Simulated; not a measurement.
Cs2InAgCl6:

```
Cs In Ag Cl
1.0
     0.00000    5.23450    5.23450
     5.23450    0.00000    5.23450
     5.23450    5.23450    0.00000
Cs In Ag Cl
2 1 1 6
Direct
  0.75000 0.75000 0.75000
  0.25000 0.25000 0.25000
  0.00000 0.00000 0.00000
  0.50000 0.50000 0.50000
  0.76021 0.76021 0.23979
  0.23979 0.23979 0.76021
  0.76021 0.23979 0.76021
  0.23979 0.76021 0.76021
  0.23979 0.76021 0.23979
  0.76021 0.23979 0.23979
```

Base run:

| Property | Result |
| --- | --- |
| Program | unnamed code |
| Functional | PBEsol |
| Potentials or basis | built-in PAW |
| Cutoff | 420 eV |
| Density cutoff | 1680 eV |
| k mesh | 4 × 4 × 4 |
| Occupations | fermi-dirac, width 0.05 eV |
| Spin | no spin polarisation |
| Hubbard terms | Ag d U = 5 eV |

Its results: band gap on the k mesh 1.66 eV, direct; pressure -0.1 GPa; largest force 0.191 eV/Å.

Q: After a change of settings the same cell gave: band gap on the k mesh 1.57 eV, direct; pressure -0.1 GPa; largest force 0.212 eV/Å. Which change was it?
A. functional from PBEsol to LDA; hubbard terms from Ag d U = 5 eV to none; hubbard projectors from ortho-atomic (the default) to none
B. hubbard terms from Ag d U = 5 eV to Ag d U = 4 eV
C. k mesh from 4 × 4 × 4 to 5 × 5 × 5; hubbard terms from Ag d U = 5 eV to none; hubbard projectors from ortho-atomic (the default) to none
D. hubbard terms from Ag d U = 5 eV to Ag d U = 2 eV

A: B.

Caveats: spin-orbit coupling is left out, which moves the levels of the heavy elements; the PAW data sets come from PBE, with cores solved anew for the run's functional, which leaves a small shift of forces and pressure.

Not every run made on this cell is shown here.

Wall time of the runs with 10 atoms in the input: PBEsol single point, 3.1 s; PBEsol+U single point (6 runs), 4.3 to 5 s each; PBEsol band structure, 8.5 s; LDA band structure, 20 s. They ran on 4 threads of AMD EPYC 9R45 (Zen 5) or Arm Neoverse V1. Launch command: `dft run input.yaml --threads 4 --pin off --max-ram 11264MiB --backend cpu --events-out ev --progress --plain --runs-dir out`. This isn't a like-for-like benchmark. The hosts were shared, so the times are rough. The program was a development build.
